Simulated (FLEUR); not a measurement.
# ZrN (P6_3/mmc) in FLEUR: single point with PBE

Aim: the single point of ZrN with PBE.

Everything below comes from runs of FLEUR MaX-R8.1 (later development tree). Logs are shortened: lines on timing, memory, paths and dates and some standing lists are left out, and cuts for length are marked.

## Step 1: The crystal as given

The structure is hexagonal, space group P6_3/mmc (No. 194). Conventional cell: a = 3.187 Å, b = 3.187 Å, c = 5.490 Å, α = 90.00°, β = 90.00°, γ = 120.00°. Zr (site symmetry -6m2) has 6 N at 2.30 Å as nearest neighbours. N (site symmetry -3m) has 6 Zr at 2.30 Å as nearest neighbours.

The cell comes from a database or a generator and needn't be the stable form of this composition.

## Step 2: Single point, PBE

Contents of inp.xml:

```xml
<?xml version="1.0" encoding="UTF-8" standalone="no"?>
<fleurInput fleurInputVersion="0.39">
   <comment>
      ZrN                                                                                                 
   </comment>
   <calculationSetup>
      <cutoffs Kmax="4.58" Gmax="14.2" GmaxXC="14.2" numbands="0"/>
      <scfLoop itmax="60" minDistance="0.00001" maxIterBroyd="15" imix="Anderson" alpha="0.05" precondParam="0.0" spinf="2.0" sdNocoIR="T"/>
      <coreElectrons ctail="T" frcor="F" kcrel="0" coretail_lmax="0"/>
      <xcFunctional name="pbe" relativisticCorrections="F"/>
      <magnetism jspins="1"/>
      <soc l_soc="F" theta="0.0" phi="0.0" spav="F"/>
      <expertModes spex="0" secvar="F"/>
      <geometryOptimization l_f="T" forcealpha="1.0" forcemix="BFGS" epsdisp="0.0005" epsforce="0.0002"/>
      <ldaU l_linMix="F" mixParam="0.05" spinf="1.0"/>
   </calculationSetup>
   <cell>
      <bzIntegration valenceElectrons="34.0" mode="hist" fermiSmearingEnergy="0.00183747">
         <kPointListSelection listName="default-1"/>
         <!-- k-points included here -->
         <xi:include xmlns:xi="http://www.w3.org/2001/XInclude" href="kpts.xml"> </xi:include>
      </bzIntegration>
      <!-- symmetry operations included here -->
      <xi:include xmlns:xi="http://www.w3.org/2001/XInclude" href="sym.xml"> </xi:include>
      <bulkLattice scale="1.0">
         <bravaisMatrix>
            <row-1>    6.0230223040363855     0.0000000000000000     0.0000000000000000</row-1>
            <row-2>   -3.0115111521126794     5.2160903228471023     0.0000000000000000</row-2>
            <row-3>    0.0000000000000000     0.0000000000000000    10.3749204931871066</row-3>
         </bravaisMatrix>
      </bulkLattice>
   </cell>
   <atomSpecies>
      <species name="Zirconium (Zr)" element="Zr" atomicNumber="40">
         <mtSphere radius="2.36" gridPoints="807" logIncrement="0.016"/>
         <atomicCutoffs lmax="10" lnonsphr="8"/>
         <electronConfig flipSpins="F">
            <coreConfig>(1s1/2) (2s1/2) (2p1/2) (2p3/2) (3s1/2) (3p1/2) (3p3/2) (3d3/2) (3d5/2)</coreConfig>
            <valenceConfig>(4s1/2) (4p1/2) (4p3/2) (5s1/2) (4d3/2) (4d5/2)</valenceConfig>
            <stateOccupation state="(4d3/2)" spinUp="0.400000" spinDown="0.400000"/>
            <stateOccupation state="(4d5/2)" spinUp="0.600000" spinDown="0.600000"/>
         </electronConfig>
         <energyParameters s="5" p="5" d="4" f="4"/>
         <lo type="SCLO" l="0" n="4" eDeriv="0"/>
         <lo type="SCLO" l="1" n="4" eDeriv="0"/>
         <lo type="SCLO" l="1" n="4" eDeriv="1"/>
         <lo type="SCLO" l="2" n="4" eDeriv="2"/>
         <lo type="SCLO" l="3" n="4" eDeriv="2"/>
      </species>
      <species name="Nitrogen (N)" element="N" atomicNumber="7">
         <mtSphere radius="1.53" gridPoints="523" logIncrement="0.02"/>
         <atomicCutoffs lmax="8" lnonsphr="6"/>
         <electronConfig flipSpins="F">
            <coreConfig>(1s1/2)</coreConfig>
            <valenceConfig>(2s1/2) (2p1/2) (2p3/2)</valenceConfig>
            <stateOccupation state="(2p1/2)" spinUp="0.500000" spinDown="0.500000"/>
            <stateOccupation state="(2p3/2)" spinUp="1.000000" spinDown="1.000000"/>
         </electronConfig>
         <energyParameters s="2" p="2" d="3" f="4"/>
         <lo type="SCLO" l="0" n="2" eDeriv="2"/>
         <lo type="SCLO" l="1" n="2" eDeriv="2"/>
         <lo type="SCLO" l="2" n="3" eDeriv="2"/>
      </species>
   </atomSpecies>
   <atomGroups>
      <atomGroup species="Zirconium (Zr)">
         <relPos label="                   1">-1.000/3.000 1.000/3.000 -1.000/4.000</relPos>
         <relPos label="                   2">1.000/3.000 -1.000/3.000 1.000/4.000</relPos>
         <force calculate="T" relaxXYZ="TTT"/>
      </atomGroup>
      <atomGroup species="Nitrogen (N)">
         <relPos label="                   3">.0000000000 .0000000000 1.000/2.000</relPos>
         <relPos label="                   4">.0000000000 .0000000000 .0000000000</relPos>
         <force calculate="T" relaxXYZ="TTT"/>
      </atomGroup>
   </atomGroups>
   <output dos="F" band="F" slice="F">
      <checks vchk="F" cdinf="F"/>
      <bandDOS minEnergy="-.5*Htr" maxEnergy="0.5*Htr" sigma="0.015" storeEVData="T"/>
      <vacuumDOS vacdos="F" integ="F" star="F" nstars="0" locx1="0.0" locy1="0.0" locx2="0.0" locy2="0.0" nstm="0" tworkf="0.0"/>
      <unfoldingBand unfoldBand="F" supercellX="1" supercellY="1" supercellZ="1"/>
      <plotting iplot="0" polar="F">
         <plot TwoD="T" vec1="  1.0  0.0  0.0" vec2="  0.0  1.0  0.0" vec3="  0.0  0.0  1.0" zero="  0.0  0.0  0.0" file="plot"/>
      </plotting>
      <chargeDensitySlicing numkpt="0" minEigenval="0.0" maxEigenval="0.0" nnne="0" pallst="F"/>
      <specialOutput eonly="F"/>
      <moessbauerParams electricFieldGradient="T" isomerShift="T" coreHyperfine="T" valenceHyperfine="T"/>
      <magneticCircularDichroism mcd="F" energyLo="-10.0" energyUp="0.0"/>
   </output>
  <!-- We include the file relax.xml here to enable relaxations (see documentation) -->
  <xi:include xmlns:xi="http://www.w3.org/2001/XInclude" href="relax.xml"> <xi:fallback/> </xi:include>
</fleurInput>
```

Contents of crystal.txt:

```
ZrN
&input cartesian=F /
3.1872461441  0.0000000000  0.0000000000
-1.5936230721  2.7602361289  0.0000000000
0.0000000000  0.0000000000  5.4901714900
1.8897261246
1.0 1.0 1.0

4
40 0.6666666667  0.3333333333  0.7500000000
40 0.3333333333  0.6666666667  0.2500000000
7 0.0000000000  0.0000000000  0.5000000000
7 0.0000000000  0.0000000000  0.0000000000

&kpt div1=10 div2=10 div3=5 gamma=T /
```

Potentials or basis: all-electron, FLAPW.

Command:

```bash
$ inpgen -f crystal.txt -profile fastHighL
$ # inp.xml edited to the form shown
$ fleur_MPI
```

Log:

```text
Welcome to FLEUR        (www.flapw.de)
      MaX-Release 8.1          (www.max-centre.eu)

 ========== k-point set info ==========
 Selected k-point list: default-1
 k-point list type: mesh
 10 x 10 x 5
 Number of k points: 42

 ------------Calculation Setup---------------------------
 Number of MPI-tasks      :            1
 Number of PE/node        :            1
 Number of OMP-threads    :            1
 Most efficient MPI parallelization for:
           1           2           3           6           7          14          21          42
 Additional eigenvalue parallelization possible
 Number of basis functions:          689
 Approximate size of matrices (H+S) per k-point:         0.007 GB
 --------------------------------------------------------
 Iteration:     1   Distance:      24.13626121 me/bohr^3
 Iteration:     2   Distance:      19.97341819 me/bohr^3
 Iteration:     3   Distance:       6.16020851 me/bohr^3
 Iteration:     4   Distance:       6.06186724 me/bohr^3
 Iteration:     5   Distance:       0.74819188 me/bohr^3
 Iteration:     6   Distance:       0.51396281 me/bohr^3
 Iteration:     7   Distance:       0.16307912 me/bohr^3
 Iteration:     8   Distance:       0.04995209 me/bohr^3
 Iteration:     9   Distance:       0.01498272 me/bohr^3
 Iteration:    10   Distance:       0.00320967 me/bohr^3
 Iteration:    11   Distance:       0.00306104 me/bohr^3
 Iteration:    12   Distance:       0.00063013 me/bohr^3
 Iteration:    13   Distance:       0.00022452 me/bohr^3
 Iteration:    14   Distance:       0.00005488 me/bohr^3
 Iteration:    15   Distance:       0.00002293 me/bohr^3
 Iteration:    16   Distance:       0.00001909 me/bohr^3
 Iteration:    17   Distance:       0.00000600 me/bohr^3

 ********************************************************************
 Run finished successfully
 Stop message:
   Structural relaxation: Done
 ********************************************************************
```

It took 2.5 min on 1 thread of Arm Neoverse V1, shared host; peak memory 0.08 GiB.

Results:

```yaml
Free_energy: -198866.3136 eV
Band_gap_on_the_k_mesh: none (metal or under the smearing width)
Valence_electrons_inside_the_program's_atomic_spheres: Zr 9.47; N 3.73 (radii Zr 2.36, N 1.53 bohr)
```

Core levels (eV from the Fermi level):
```
atom                                                                                                                             levels
1 Zr  1s1/2 -17811.8, 2s1/2 -2462.9, 2p1/2 -2254.0, 2p3/2 -2168.2, 3s1/2 -399.1, 3p1/2 -321.4, 3p3/2 -307.7, 3d3/2 -170.7, 3d5/2 -168.2
2 Zr  1s1/2 -17811.8, 2s1/2 -2462.9, 2p1/2 -2254.0, 2p3/2 -2168.2, 3s1/2 -399.1, 3p1/2 -321.4, 3p3/2 -307.7, 3d3/2 -170.7, 3d5/2 -168.2
 3 N                                                                                                                       1s1/2 -377.0
 4 N                                                                                                                       1s1/2 -377.0
```
